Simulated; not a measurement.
A surface is cut from this relaxed crystal of C:

Space group R-3m:H (No. 166). a = 2.467 Å, b = 2.467 Å, c = 33.166 Å, α = 90.00°, β = 90.00°, γ = 120.00°
| atom | site | symmetry | x | y | z |
| --- | --- | --- | --- | --- | --- |
| C | 6c | 3m | 0.3333 | 0.6667 | 0.7326 |
| C | 6c | 3m | 0.3333 | 0.6667 | 0.9341 |

Miller indices refer to the conventional cell of R-3m (No. 166), a = 2.467 Å, b = 2.467 Å, c = 33.166 Å, α = 90.00°, β = 90.00°, γ = 120.00°.

Consider the (001) slab of 4 planes, 17.7 Å thick with 15 Å of vacuum as cut; outer planes C (top) and C (bottom), all atoms relaxed.

These are results of DFT PBE, scalar-relativistic, plane waves, PAW, not measurements. Cutoff 420 eV; k points 15×15×1 on the computed 8-atom cell (Γ-centred); Gaussian smearing, width 0.10 eV; no spin polarisation. A dipole correction removes the field between periodic images along c.

The surface energy is small: either the cut is weakly bound (this functional has no dispersion correction), or the bulk reference is not the lowest structure.

Q: Give the surface energy (mean of both faces).

A: 0.00 J/m².

Q: Predict the work function.

A: 4.25 eV.

Q: The top two planes lie 6.681 Å apart in the bulk. How does relaxation change this?

A: The spacing becomes 6.681 Å (0.0 %).

Cost: 4 runs of about 7.2 core-minutes in all, on Arm Neoverse V1 (shared hosts).